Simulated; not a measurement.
MgS: the effect of functional

The system is MgS.

```
S Mg
1.0
     0.00000    2.79483    2.79483
     2.79483    0.00000    2.79483
     2.79483    2.79483    0.00000
S Mg
1 1
Direct
  0.25000 0.25000 0.25000
  0.00000 0.00000 0.00000
```

The cell comes from a database or a generator and needn't be the stable form of this composition.

The cell isn't the ideal one: volume scaled by 0.96.

Alike in all runs:

```yaml
Program: an electronic-structure code
Task: single point
Potentials_or_basis: all-electron LAPW, scalar-relativistic
Basis_error_allowed: 0.001 eV/atom
k_mesh: 8 × 8 × 8
Occupations: fermi-dirac, width 0.05 eV
Spin: no spin polarisation
```

```tsv
functional	cutoff	gap on the mesh (eV)	pressure (GPa)
LDA	215 eV (chosen from the basis error)	?	?
PBEsol	214 eV (chosen from the basis error)	3.48	2.0
r2SCAN	214 eV (chosen from the basis error)	4.29	2.5
```

Q: What does the run with functional LDA give?

A: gap on the mesh 3.38 eV; pressure 0.2 GPa.

A k mesh can miss the band edges.

Wall times with 2 atoms in the input: LDA single point, 16 s; PBEsol single point, 17 s; r2SCAN single point, 24 s. They ran on one thread of Intel Xeon at 2.5 GHz (Skylake/Cascade Lake). Each time covers all that its run computed. The hosts were shared, and the program was a development build.
